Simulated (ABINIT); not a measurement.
Crystal: CaSe.

```
Se Ca
1.0
     0.00000    3.30000    3.30000
     3.30000    0.00000    3.30000
     3.30000    3.30000    0.00000
Se Ca
1 1
Direct
  0.25000 0.25000 0.25000
  0.00000 0.00000 0.00000
```

The cell comes from a database or a generator and needn't be the stable form of this composition.

```yaml
Program: ABINIT 10.8.3 (patched build)
Task: single point
Functional: PBE
Potentials_or_basis: JTH PAW PBE v2.0
Cutoff: 517 eV
k_mesh: 7 × 7 × 7
Occupations: fermi-dirac, width 0.05 eV
Spin: no spin polarisation
```

On this cell: pressure -0.2 GPa; largest force zero by symmetry; band gap on the k mesh 3.15 eV, indirect (least direct gap 3.24 eV).

The same run follows on a disturbed copy (atoms moved at random, drawn with an rms of 0.05 Å):

```
CELL_PARAMETERS angstrom
0.00000 3.30000 3.30000
3.30000 0.00000 3.30000
3.30000 3.30000 0.00000
ATOMIC_POSITIONS crystal
Se 0.25606 0.24365 0.24714
Ca 0.99274 0.00737 0.99685
```

Question: What changes?

Answer: The energy moves by +3.7 meV/atom; pressure -0.2 GPa; largest force 0.236 eV/Å; band gap on the k mesh 3.12 eV, indirect (least direct gap 3.19 eV).

Forces in eV/Å, atoms in the order of the input:
```
Se   0.165 -0.168 -0.017
Ca  -0.165  0.168  0.017
```

Stress tensor (GPa, compression positive):
```
-0.20 -0.03 -0.51
-0.03 -0.20  0.50
-0.51  0.50 -0.17
```

Caveats: an odd mesh through Γ misses points on the zone boundary, where band edges often lie.

Cost: of two timed runs behind this (PBE single point; inputs of 2 atoms), the shorter took 18 s of wall time and the longer 2 min, on one thread of Arm Neoverse V1. Launch command: `abinit run.abi > log 2>&1`. The hosts were shared with other jobs.
